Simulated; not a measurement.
A run of the program is set up as follows.

The input input:

```
crystal:
  lattice:
    - [3.1452826441, 0.0, 0.0]
    - [-1.572641322, 2.7238946718, 0.0]
    - [0.0, 0.0, 5.09689373]
  atoms:
    - { symbol: Ga, position: [0.6666666667, 0.3333333333, 0.49717421] }
    - { symbol: Al, position: [0.0, 0.0, 0.99926377] }
    - { symbol: "N", position: [0.0, 0.0, 0.62815839] }
    - { symbol: "N", position: [0.6666666667, 0.3333333333, 0.11180364] }
hamiltonian:
  xc: hse06
  pseudopotentials: { kind: paw }
kpoints:
  mp_grid: { grid: [6, 6, 4] }
scf:
  occupations: { method: fermi_dirac, width: 0.05 }
output:
  forces: true
  stress: true
  eigenvalues: true
relax:
  f_tol: 0.01
  max_steps: 40
  cell: { stress_tol: 0.05 }
```

(1) What does it give for the relaxed cell?

(2) Predict the band gap on the k mesh.

(3) What does it give for the space group after relaxing (to 0.05 Å)?

(4) Predict the relaxed volume.

## Answers

(1) a = 3.144 Å, b = 3.144 Å, c = 5.084 Å, α = 90.00°, β = 90.00°, γ = 120.00°.

(2) 4.24 eV, direct.

(3) P3m1 (No. 156).

(4) 10.88 Å³/atom.

Caveat: the plane-wave basis is chosen anew once the cell has moved, so the energies of steps on either side of that aren't comparable; the pressure holds a Pulay correction of +0.4 GPa for the finite cutoff; the PAW data sets come from PBE, with cores solved anew for the run's functional, which leaves a small shift of forces and pressure.

The HSE06 cell relaxation behind this (4 atoms in its input) took 63 s of wall time on one NVIDIA H100 GPU, with 2 threads of AMD EPYC 7R13 (Zen 3). The host was shared with other jobs. The program was a development build.
